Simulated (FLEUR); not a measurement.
# CrB4 (Immm) in FLEUR: band structure with LDA

Aim: the band structure of CrB4 with LDA.

Program: FLEUR MaX-R8.1 (later development tree). These are calculated values, not measurements. Logs are shortened: lines on timing, memory, paths and dates and some standing lists are left out, and cuts for length are marked.

## Step 1: Starting point

Symmetry: Immm, No. 71, orthorhombic system. Conventional cell: a = 2.872 Å, b = 4.748 Å, c = 5.486 Å, α = 90.00°, β = 90.00°, γ = 90.00°. Cr (site symmetry mmm) is surrounded by 12 B at 2.10 to 2.22 Å. Around B (site symmetry m) lie 4 B at 1.71 to 1.85 Å.

## Step 2: Band structure, LDA, collinear spin, ferromagnetic start

inp.xml reads:

```xml
<?xml version="1.0" encoding="UTF-8" standalone="no"?>
<fleurInput fleurInputVersion="0.39">
   <comment>
      CrB4                                                                                                
   </comment>
   <calculationSetup>
      <cutoffs Kmax="4.8" Gmax="14.9" GmaxXC="14.9" numbands="0"/>
      <scfLoop itmax="60" minDistance="0.00001" maxIterBroyd="15" imix="Anderson" alpha="0.05" precondParam="0.0" spinf="2.0" sdNocoIR="T"/>
      <coreElectrons ctail="T" frcor="F" kcrel="0" coretail_lmax="0"/>
      <xcFunctional name="vwn" relativisticCorrections="F"/>
      <magnetism jspins="2"/>
      <soc l_soc="F" theta="0.0" phi="0.0" spav="F"/>
      <expertModes spex="0" secvar="F"/>
      <geometryOptimization l_f="F" forcealpha="1.0" forcemix="BFGS" epsdisp="0.00001" epsforce="0.00001"/>
      <ldaU l_linMix="F" mixParam="0.05" spinf="1.0"/>
   </calculationSetup>
   <cell>
      <bzIntegration valenceElectrons="26.0" mode="hist" fermiSmearingEnergy="0.00183747">
         <kPointListSelection listName="default-1"/>
         <!-- k-points included here -->
         <xi:include xmlns:xi="http://www.w3.org/2001/XInclude" href="kpts.xml"> </xi:include>
      </bzIntegration>
      <!-- symmetry operations included here -->
      <xi:include xmlns:xi="http://www.w3.org/2001/XInclude" href="sym.xml"> </xi:include>
[... 37 lines left out ...]
         <lo type="SCLO" l="1" n="2" eDeriv="2"/>
         <lo type="SCLO" l="2" n="3" eDeriv="2"/>
      </species>
   </atomSpecies>
   <atomGroups>
      <atomGroup species="Chromium (3.001">
         <relPos label="                   1">.0000000000 .0000000000 .0000000000</relPos>
         <force calculate="T" relaxXYZ="TTT"/>
      </atomGroup>
      <atomGroup species="Boron (B)">
         <relPos label="                   2">-.4626000000 .3441000000 .1933000000</relPos>
         <relPos label="                   3">.4626000000 -.3441000000 -.1933000000</relPos>
         <relPos label="                   4">-.1508000000 -.3441000000 .1933000000</relPos>
         <relPos label="                   5">.1508000000 .3441000000 -.1933000000</relPos>
         <force calculate="T" relaxXYZ="TTT"/>
      </atomGroup>
   </atomGroups>
   <output dos="F" band="F" slice="F">
      <checks vchk="F" cdinf="F"/>
      <bandDOS minEnergy="-.5*Htr" maxEnergy="0.5*Htr" sigma="0.015" storeEVData="T"/>
      <vacuumDOS vacdos="F" integ="F" star="F" nstars="0" locx1="0.0" locy1="0.0" locx2="0.0" locy2="0.0" nstm="0" tworkf="0.0"/>
      <unfoldingBand unfoldBand="F" supercellX="1" supercellY="1" supercellZ="1"/>
      <plotting iplot="0" polar="F">
         <plot TwoD="T" vec1="  1.0  0.0  0.0" vec2="  0.0  1.0  0.0" vec3="  0.0  0.0  1.0" zero="  0.0  0.0  0.0" file="plot"/>
      </plotting>
      <chargeDensitySlicing numkpt="0" minEigenval="0.0" maxEigenval="0.0" nnne="0" pallst="F"/>
      <specialOutput eonly="F"/>
      <moessbauerParams electricFieldGradient="T" isomerShift="T" coreHyperfine="T" valenceHyperfine="T"/>
      <magneticCircularDichroism mcd="F" energyLo="-10.0" energyUp="0.0"/>
   </output>
  <!-- We include the file relax.xml here to enable relaxations (see documentation) -->
  <xi:include xmlns:xi="http://www.w3.org/2001/XInclude" href="relax.xml"> <xi:fallback/> </xi:include>
</fleurInput>
```

crystal.txt reads:

```
CrB4
&input cartesian=F /
-1.4358500000  2.3741000000  2.7428000000
1.4358500000  -2.3741000000  2.7428000000
1.4358500000  2.3741000000  -2.7428000000
1.8897261246
1.0 1.0 1.0

5
24 0.0000000000  0.0000000000  0.0000000000 : 3.001
5 0.5374000000  0.3441000000  0.1933000000
5 0.4626000000  0.6559000000  0.8067000000
5 0.8492000000  0.6559000000  0.1933000000
5 0.1508000000  0.3441000000  0.8067000000

&kpt div1=11 div2=11 div3=11 gamma=T /
```

inp.xml (bands) reads:

```
<?xml version="1.0" encoding="UTF-8" standalone="no"?>
<fleurInput fleurInputVersion="0.39">
   <comment>
      CrB4                                                                                                
   </comment>
   <calculationSetup>
      <cutoffs Kmax="4.8" Gmax="14.9" GmaxXC="14.9" numbands="0"/>
      <scfLoop itmax="60" minDistance="0.00001" maxIterBroyd="15" imix="Anderson" alpha="0.05" precondParam="0.0" spinf="2.0" sdNocoIR="T"/>
      <coreElectrons ctail="T" frcor="F" kcrel="0" coretail_lmax="0"/>
      <xcFunctional name="vwn" relativisticCorrections="F"/>
      <magnetism jspins="2"/>
      <soc l_soc="F" theta="0.0" phi="0.0" spav="F"/>
      <expertModes spex="0" secvar="F"/>
      <geometryOptimization l_f="F" forcealpha="1.0" forcemix="BFGS" epsdisp="0.00001" epsforce="0.00001"/>
      <ldaU l_linMix="F" mixParam="0.05" spinf="1.0"/>
   </calculationSetup>
   <cell>
      <bzIntegration valenceElectrons="26.0" mode="hist" fermiSmearingEnergy="0.00183747">
         <kPointListSelection listName="path-1"/>
         <!-- k-points included here -->
         <xi:include xmlns:xi="http://www.w3.org/2001/XInclude" href="kpts.xml"> </xi:include>
      </bzIntegration>
      <!-- symmetry operations included here -->
      <xi:include xmlns:xi="http://www.w3.org/2001/XInclude" href="sym.xml"> </xi:include>
      <bulkLattice scale="1.0">
[... 35 lines left out ...]
         <lo type="SCLO" l="0" n="2" eDeriv="2"/>
         <lo type="SCLO" l="1" n="2" eDeriv="2"/>
         <lo type="SCLO" l="2" n="3" eDeriv="2"/>
      </species>
   </atomSpecies>
   <atomGroups>
      <atomGroup species="Chromium (3.001">
         <relPos label="                   1">.0000000000 .0000000000 .0000000000</relPos>
         <force calculate="T" relaxXYZ="TTT"/>
      </atomGroup>
      <atomGroup species="Boron (B)">
         <relPos label="                   2">-.4626000000 .3441000000 .1933000000</relPos>
         <relPos label="                   3">.4626000000 -.3441000000 -.1933000000</relPos>
         <relPos label="                   4">-.1508000000 -.3441000000 .1933000000</relPos>
         <relPos label="                   5">.1508000000 .3441000000 -.1933000000</relPos>
         <force calculate="T" relaxXYZ="TTT"/>
      </atomGroup>
   </atomGroups>
   <output dos="F" band="T" slice="F">
      <checks vchk="F" cdinf="F"/>
      <bandDOS minEnergy="-.5*Htr" maxEnergy="0.5*Htr" sigma="0.015" storeEVData="T"/>
      <vacuumDOS vacdos="F" integ="F" star="F" nstars="0" locx1="0.0" locy1="0.0" locx2="0.0" locy2="0.0" nstm="0" tworkf="0.0"/>
      <unfoldingBand unfoldBand="F" supercellX="1" supercellY="1" supercellZ="1"/>
      <plotting iplot="0" polar="F">
         <plot TwoD="T" vec1="  1.0  0.0  0.0" vec2="  0.0  1.0  0.0" vec3="  0.0  0.0  1.0" zero="  0.0  0.0  0.0" file="plot"/>
      </plotting>
      <chargeDensitySlicing numkpt="0" minEigenval="0.0" maxEigenval="0.0" nnne="0" pallst="F"/>
      <specialOutput eonly="F"/>
      <moessbauerParams electricFieldGradient="T" isomerShift="T" coreHyperfine="T" valenceHyperfine="T"/>
      <magneticCircularDichroism mcd="F" energyLo="-10.0" energyUp="0.0"/>
   </output>
  <!-- We include the file relax.xml here to enable relaxations (see documentation) -->
  <xi:include xmlns:xi="http://www.w3.org/2001/XInclude" href="relax.xml"> <xi:fallback/> </xi:include>
</fleurInput>
```

Potentials or basis: all-electron, FLAPW.

Command:

```
$ inpgen -f crystal.txt -profile fastHighL
$ # inp.xml edited to the form shown
$ fleur_MPI
$ fleur_MPI   # second run, on inp.xml (bands)
```

Output:

```text
Welcome to FLEUR        (www.flapw.de)
      MaX-Release 8.1          (www.max-centre.eu)

 ========== k-point set info ==========
 Selected k-point list: default-1
 k-point list type: mesh
 11 x 11 x 11
 Number of k points: 216

 ------------Calculation Setup---------------------------
 Number of MPI-tasks      :            1
 Number of PE/node        :            1
 Number of OMP-threads    :            1
 Most efficient MPI parallelization for:
           1           2           3           4           6           8           9          12          18          24          27          36          54          72         108         216
 Additional eigenvalue parallelization possible
 Number of basis functions:          657
 Approximate size of matrices (H+S) per k-point:         0.006 GB
 --------------------------------------------------------
Nuclear radius smaller than smallest radial mesh point for atom type 2 -- skipping its core isomer shift
Nuclear radius smaller than smallest radial mesh point for atom type 2 -- skipping its isomer shift
 Iteration:     1   Distance:      47.51304774 me/bohr^3
Nuclear radius smaller than smallest radial mesh point for atom type 2 -- skipping its core isomer shift
Nuclear radius smaller than smallest radial mesh point for atom type 2 -- skipping its isomer shift
 Iteration:     2   Distance:      35.52197254 me/bohr^3
Nuclear radius smaller than smallest radial mesh point for atom type 2 -- skipping its core isomer shift
Nuclear radius smaller than smallest radial mesh point for atom type 2 -- skipping its isomer shift
 Iteration:     3   Distance:      22.43766828 me/bohr^3
Nuclear radius smaller than smallest radial mesh point for atom type 2 -- skipping its core isomer shift
Nuclear radius smaller than smallest radial mesh point for atom type 2 -- skipping its isomer shift
 Iteration:     4   Distance:      33.61822426 me/bohr^3
Nuclear radius smaller than smallest radial mesh point for atom type 2 -- skipping its core isomer shift
Nuclear radius smaller than smallest radial mesh point for atom type 2 -- skipping its isomer shift
 Iteration:     5   Distance:      31.83300537 me/bohr^3
Nuclear radius smaller than smallest radial mesh point for atom type 2 -- skipping its core isomer shift
Nuclear radius smaller than smallest radial mesh point for atom type 2 -- skipping its isomer shift
 Iteration:     6   Distance:      28.47335593 me/bohr^3
Nuclear radius smaller than smallest radial mesh point for atom type 2 -- skipping its core isomer shift
Nuclear radius smaller than smallest radial mesh point for atom type 2 -- skipping its isomer shift
 Iteration:     7   Distance:       6.15839345 me/bohr^3
Nuclear radius smaller than smallest radial mesh point for atom type 2 -- skipping its core isomer shift
Nuclear radius smaller than smallest radial mesh point for atom type 2 -- skipping its isomer shift
 Iteration:     8   Distance:       7.12738521 me/bohr^3
Nuclear radius smaller than smallest radial mesh point for atom type 2 -- skipping its core isomer shift
Nuclear radius smaller than smallest radial mesh point for atom type 2 -- skipping its isomer shift
 Iteration:     9   Distance:       5.16532000 me/bohr^3
Nuclear radius smaller than smallest radial mesh point for atom type 2 -- skipping its core isomer shift
Nuclear radius smaller than smallest radial mesh point for atom type 2 -- skipping its isomer shift
 Iteration:    10   Distance:       5.58864831 me/bohr^3
Nuclear radius smaller than smallest radial mesh point for atom type 2 -- skipping its core isomer shift
Nuclear radius smaller than smallest radial mesh point for atom type 2 -- skipping its isomer shift
 Iteration:    11   Distance:       3.22123740 me/bohr^3
Nuclear radius smaller than smallest radial mesh point for atom type 2 -- skipping its core isomer shift
Nuclear radius smaller than smallest radial mesh point for atom type 2 -- skipping its isomer shift
 Iteration:    12   Distance:       3.22234337 me/bohr^3
Nuclear radius smaller than smallest radial mesh point for atom type 2 -- skipping its core isomer shift
Nuclear radius smaller than smallest radial mesh point for atom type 2 -- skipping its isomer shift
 Iteration:    13   Distance:       0.61069121 me/bohr^3
Nuclear radius smaller than smallest radial mesh point for atom type 2 -- skipping its core isomer shift
Nuclear radius smaller than smallest radial mesh point for atom type 2 -- skipping its isomer shift
 Iteration:    14   Distance:       0.60929742 me/bohr^3
Nuclear radius smaller than smallest radial mesh point for atom type 2 -- skipping its core isomer shift
Nuclear radius smaller than smallest radial mesh point for atom type 2 -- skipping its isomer shift
 Iteration:    15   Distance:       0.06751579 me/bohr^3
Nuclear radius smaller than smallest radial mesh point for atom type 2 -- skipping its core isomer shift
Nuclear radius smaller than smallest radial mesh point for atom type 2 -- skipping its isomer shift
 Iteration:    16   Distance:       0.06154232 me/bohr^3
Nuclear radius smaller than smallest radial mesh point for atom type 2 -- skipping its core isomer shift
Nuclear radius smaller than smallest radial mesh point for atom type 2 -- skipping its isomer shift
 Iteration:    17   Distance:       0.02433576 me/bohr^3
Nuclear radius smaller than smallest radial mesh point for atom type 2 -- skipping its core isomer shift
Nuclear radius smaller than smallest radial mesh point for atom type 2 -- skipping its isomer shift
 Iteration:    18   Distance:       0.01929085 me/bohr^3
Nuclear radius smaller than smallest radial mesh point for atom type 2 -- skipping its core isomer shift
Nuclear radius smaller than smallest radial mesh point for atom type 2 -- skipping its isomer shift
 Iteration:    19   Distance:       0.00367044 me/bohr^3
Nuclear radius smaller than smallest radial mesh point for atom type 2 -- skipping its core isomer shift
Nuclear radius smaller than smallest radial mesh point for atom type 2 -- skipping its isomer shift
 Iteration:    20   Distance:       0.00506415 me/bohr^3
Nuclear radius smaller than smallest radial mesh point for atom type 2 -- skipping its core isomer shift
Nuclear radius smaller than smallest radial mesh point for atom type 2 -- skipping its isomer shift
 Iteration:    21   Distance:       0.00203343 me/bohr^3
Nuclear radius smaller than smallest radial mesh point for atom type 2 -- skipping its core isomer shift
Nuclear radius smaller than smallest radial mesh point for atom type 2 -- skipping its isomer shift
 Iteration:    22   Distance:       0.00039487 me/bohr^3
Nuclear radius smaller than smallest radial mesh point for atom type 2 -- skipping its core isomer shift
Nuclear radius smaller than smallest radial mesh point for atom type 2 -- skipping its isomer shift
 Iteration:    23   Distance:       0.00031521 me/bohr^3
Nuclear radius smaller than smallest radial mesh point for atom type 2 -- skipping its core isomer shift
Nuclear radius smaller than smallest radial mesh point for atom type 2 -- skipping its isomer shift
 Iteration:    24   Distance:       0.00011040 me/bohr^3
Nuclear radius smaller than smallest radial mesh point for atom type 2 -- skipping its core isomer shift
Nuclear radius smaller than smallest radial mesh point for atom type 2 -- skipping its isomer shift
 Iteration:    25   Distance:       0.00002374 me/bohr^3
Nuclear radius smaller than smallest radial mesh point for atom type 2 -- skipping its core isomer shift
Nuclear radius smaller than smallest radial mesh point for atom type 2 -- skipping its isomer shift
 Iteration:    26   Distance:       0.00002308 me/bohr^3
Nuclear radius smaller than smallest radial mesh point for atom type 2 -- skipping its core isomer shift
Nuclear radius smaller than smallest radial mesh point for atom type 2 -- skipping its isomer shift
 Iteration:    27   Distance:       0.00000414 me/bohr^3

 ********************************************************************
 Run finished successfully
 Stop message:
   all done
 ********************************************************************
```

It took 24 min on 1 thread of Intel Xeon Platinum 8488C (Sapphire Rapids), shared host; peak memory 0.15 GiB.

What came out:

```yaml
Free_energy: -31224.0409 eV
Band_gap_along_the_path: none (metal or under the smearing width)
Net_moment: 0.00 μB per cell
Valence_electrons_inside_the_program's_atomic_spheres: Cr 12.68; B 1.35 (radii Cr 2.18, B 1.5 bohr)
```

Levels at the corners of the path, in eV from the Fermi level:
Spin up:
```
point  band 9  band 10  band 11  band 12  band 13  band 14  band 15  band 16  band 17  band 18
    Γ   -4.91    -4.47    -2.58    -2.30    -0.75     3.25     4.01     4.09     4.39     4.93
    X   -5.99    -3.65    -3.14    -2.04    -0.33     1.05     1.77     2.37     2.63     7.28
    L   -5.81    -3.82    -3.15    -1.90    -0.32     1.06     1.63     2.49     2.63     6.95
    T   -5.87    -4.46    -4.37    -1.67    -0.50     0.89     1.54     2.88     4.52     4.79
    W   -4.05    -3.97    -3.27    -2.71    -1.16     1.37     1.43     3.12     4.19     5.44
    R   -4.96    -4.49    -3.98    -3.58    -1.81     1.47     2.88     2.92     3.40     6.66
   X1   -5.99    -3.65    -3.14    -2.04    -0.33     1.05     1.77     2.37     2.63     7.28
    Z   -2.26    -2.24    -1.67    -0.71     0.01     0.09     0.69     2.94     2.95     8.25
    Γ   -4.91    -4.47    -2.58    -2.30    -0.75     3.25     4.01     4.09     4.39     4.93
    Y   -2.37    -2.37    -1.69    -0.47    -0.30    -0.05     1.09     2.86     3.01     8.26
    S   -3.35    -3.00    -2.76    -1.97    -0.15     0.21     2.66     3.61     3.80     6.75
    W   -4.05    -3.97    -3.27    -2.71    -1.16     1.37     1.43     3.12     4.19     5.44
   L1   -5.81    -3.82    -3.15    -1.90    -0.32     1.06     1.63     2.49     2.63     6.95
    Y   -2.37    -2.37    -1.69    -0.47    -0.30    -0.05     1.09     2.86     3.01     8.26
   Y1   -2.37    -2.37    -1.69    -0.47    -0.30    -0.05     1.09     2.86     3.01     8.26
    Z   -2.26    -2.24    -1.67    -0.71     0.01     0.09     0.69     2.94     2.95     8.25
```
Spin down:
| point | band 11 | band 12 | band 13 | band 14 | band 15 | band 16 |
| --- | --- | --- | --- | --- | --- | --- |
| Γ | -2.58 | -2.30 | -0.75 | 3.25 | 4.01 | 4.09 |
| X | -3.14 | -2.04 | -0.33 | 1.05 | 1.77 | 2.37 |
| L | -3.15 | -1.90 | -0.32 | 1.06 | 1.63 | 2.49 |
| T | -4.37 | -1.67 | -0.50 | 0.89 | 1.54 | 2.88 |
| W | -3.27 | -2.71 | -1.16 | 1.37 | 1.43 | 3.12 |
| R | -3.98 | -3.58 | -1.81 | 1.47 | 2.88 | 2.92 |
| X1 | -3.14 | -2.04 | -0.33 | 1.05 | 1.77 | 2.37 |
| Z | -1.67 | -0.71 | 0.01 | 0.09 | 0.69 | 2.94 |
| Γ | -2.58 | -2.30 | -0.75 | 3.25 | 4.01 | 4.09 |
| Y | -1.69 | -0.47 | -0.30 | -0.05 | 1.09 | 2.86 |
| S | -2.76 | -1.97 | -0.15 | 0.21 | 2.66 | 3.61 |
| W | -3.27 | -2.71 | -1.16 | 1.37 | 1.43 | 3.12 |
| L1 | -3.15 | -1.90 | -0.32 | 1.06 | 1.63 | 2.49 |
| Y | -1.69 | -0.47 | -0.30 | -0.05 | 1.09 | 2.86 |
| Y1 | -1.69 | -0.47 | -0.30 | -0.05 | 1.09 | 2.86 |
| Z | -1.67 | -0.71 | 0.01 | 0.09 | 0.69 | 2.94 |

Core levels (eV from the Fermi level):
| atom | levels |
| --- | --- |
| 1 Cr | 1s1/2 -5862.9, 2s1/2 -663.4, 2p1/2 -563.9, 2p3/2 -555.3 |
| 2 B | 1s1/2 -171.0 |
| 3 B | 1s1/2 -171.0 |
| 4 B | 1s1/2 -171.0 |
| 5 B | 1s1/2 -171.0 |

Caveat: the starting moments collapsed, and a magnetic state may lie lower.
